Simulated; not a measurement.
# Strain and the gap of ZnCl2 (I-42d)

A 6-atom cell of ZnCl2 started from a crystallographic database, relaxed with r2SCAN in a PAW code. The symmetry is I-42d (No. 122, tetragonal); a = 5.527 Å, c = 10.152 Å in the conventional setting, 25.84 Å³ an atom. Zn has 4 Cl at 2.28 Å; Cl has 2 Zn at 2.28 Å.

The axes x, y and z are those of this cell:
```xyz
6
Lattice="-2.7636 2.7636 5.0761 2.7636 -2.7636 5.0761 2.7636 2.7636 -5.0761" Properties=species:S:1:pos:R:3 pbc="T T T"
Zn    0.0000    0.0000    0.0000
Zn    0.0000    2.7636    2.5380
Cl    1.2889    1.3818    1.2690
Cl   -1.3818    1.4746    3.8071
Cl    1.4746    1.3818    6.3451
Cl    1.3818   -1.4746    3.8071
```

Unstrained: PBE gives a direct gap of 4.125 eV at Γ. The r2SCAN gap is direct at Γ: 4.735 eV. With HSE06 the gap is 5.656 eV and direct, at Γ. Meshes: PBE 6×6×6, r2SCAN 6×6×6, HSE06 4×4×4. Strains are changes of length per length, and xy shears are angles. After each strain the atoms were relaxed again with r2SCAN within the symmetry that the strain leaves, so tilts or polar shifts that break it weren't tested; points keep the names that they have in the unstrained zone. The values are computed, spin-unpolarised, and not measurements.

Changes of the least gap in eV (an overlap counts as a negative gap):
```
                                      strain  volume change (%)  space group     PBE  r2SCAN   HSE06  energy rise, r2SCAN (meV/atom)
xy shear, engineering strain (angle) +3.47 %                0.0         Fdd2  -0.001  -0.002  -0.001                             0.6
                    uniaxial +5.42 % along y               +5.4   I2_12_12_1  +0.024  +0.027  +0.027                             3.4
           isotropic +1.37 % on every length               +4.2        I-42d  +0.022  +0.024  +0.025                             1.5
```

Xy shear, engineering strain (angle) +3.47 %. HSE06: the gap goes from 5.656 to 5.655 eV (-0.001 eV); with r2SCAN the top three valence levels at Γ, grouped 1+2 from the top over 67 meV, become 1+1+1 over 91 meV. Stress change with r2SCAN, compression positive: xx 0.00, yy 0.00, zz -0.01, xy -0.21 GPa.

Uniaxial +5.42 % along y, other directions held. HSE06: the gap goes from 5.656 to 5.683 eV (+0.027 eV); with r2SCAN the top three valence levels at Γ, grouped 1+2 from the top over 67 meV, become 1+1+1 over 133 meV. Stress change with r2SCAN, compression positive: xx -0.04, yy -0.70, zz -0.47 GPa.

Isotropic +1.37 % on every length. HSE06: the gap goes from 5.656 to 5.681 eV (+0.025 eV); with r2SCAN the top three valence levels at Γ, grouped 1+2 from the top over 67 meV, become 1+2 over 45 meV. Stress change with r2SCAN, compression positive: xx -0.33, yy -0.33, zz -0.56 GPa. For HSE06, dE_g/d ln V = 0.6 eV over this step.

The meshes of the hybrids are coarse, so their gaps aren't converged to the digits shown.

The splittings at Γ are without spin-orbit coupling, which regroups them where it is of like size or larger.

Wall time of the runs with 6 atoms in the input: PBE single point (4 runs), 3.6 to 5.8 s each; r2SCAN single point (4 runs), 8.6 to 12 s each; HSE06 single point (4 runs), 90 s to 2 min each. They ran on 4 threads of Arm Neoverse V2. Launch command: `dft run input.yaml --threads 4 --pin off --max-ram 4608MiB --backend cpu --events-out ev --progress --plain --runs-dir out`. The times give a sense of scale, and aren't a controlled comparison. The hosts were shared, so the times are rough. The program was a development build.
